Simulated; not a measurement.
Molecular dynamics on a 1×1×1 supercell (4 atoms) of Ba2HN (R-3m), relaxed with r2SCAN. Forces come from PBE in a plane-wave code: Langevin thermostat and barostat (NPT), 1700 K, steps of 1 fs. Computed, non-magnetic; the trajectory is short and the cell small, so nothing here is a converged average.

```yaml
crystal:
  lattice:
    - [2.0037846162, 1.1568855875, 6.9064919132]
    - [-2.0037846162, 1.1568855875, 6.9064919132]
    - [0.0, -2.3137711751, 6.9064919132]
  atoms:
    - { symbol: Ba, position: [0.2390812157, 0.2390812157, 0.2390812157] }
    - { symbol: Ba, position: [0.7609187843, 0.7609187843, 0.7609187843] }
    - { symbol: H, position: [0.0, 0.0, 0.0] }
    - { symbol: "N", position: [0.5, 0.5, 0.5] }
kpoints:
  mp_grid: { grid: [4, 4, 4] }
hamiltonian:
  xc: pbe
scf:
  occupations: { method: fermi_dirac, width: 0.146 }
md:
  ensemble: npt_langevin
  temperature: 1700
  timestep: 1.0
  n_steps: 20
  initial_velocities: maxwell_boltzmann
  seed: 7575
```

Run as `dft run input.yaml --threads 4 --pin off --max-ram 3686MiB --backend cpu --events-out ev --progress --plain --runs-dir out`. It took 32 s on 4 threads of Arm Neoverse V1 (shared host); peak host memory 0.42 GiB.

```tsv
step	t (fs)	T (K)	free energy F from step 0 (meV/atom)	kinetic energy (meV/atom)	pressure (GPa)	volume (Å³/atom)	largest force (eV/Å)
0	0	1275	0.0	164.8	1.20	24.02	0.06
1	1	1392	0.4	179.9	1.27	24.02	0.08
2	2	1257	1.8	162.5	1.21	24.01	0.11
3	3	1110	3.9	143.4	1.18	24.01	0.16
4	4	1033	6.8	133.5	1.21	24.01	0.21
5	5	1034	10.6	133.6	1.33	23.99	0.26
6	6	831	15.4	107.4	1.38	23.97	0.32
7	7	858	21.4	110.9	1.61	23.94	0.40
8	8	923	28.7	119.2	1.87	23.91	0.48
9	9	990	35.8	127.9	2.11	23.89	0.55
10	10	978	42.4	126.4	2.28	23.88	0.60
11	11	766	48.8	99.0	2.34	23.87	0.64
12	12	710	54.4	91.8	2.47	23.86	0.68
13	13	651	58.4	84.1	2.56	23.85	0.69
14	14	737	60.5	95.2	2.69	23.86	0.68
15	15	889	60.9	114.9	2.82	23.88	0.68
16	16	774	60.2	100.0	2.78	23.91	0.71
17	17	732	59.3	94.7	2.78	23.92	0.73
18	18	883	57.8	114.1	2.89	23.93	0.74
19	19	773	56.4	99.9	2.86	23.94	0.76
20	20	838	56.2	108.3	2.98	23.94	0.80
```

The temperature starts at 1275 K, is lowest at step 13 (651 K, 13 fs) and ends at 838 K. The thermostat hasn't had time to restore it. The atoms start on their lattice sites with kinetic energy alone, so much of it first passes into potential energy. The first value is 3/4 of the setting, since velocities are drawn without the motion of the centre of mass and T is counted over all atoms.

Positions (Å) and forces (eV/Å) at step 20:
```
cell (Å): 2.002 1.156 6.899; -2.002 1.156 6.899; 0.000 -2.311 6.899
Ba   0.040   0.010   4.954    -0.151  -0.288  -0.168
Ba  -0.027  -0.036  15.814    -0.065   0.406  -0.683
H   -0.763   0.275  -0.230     0.346   0.157   0.159
N   -0.152   0.151  10.218    -0.130  -0.275   0.692
```
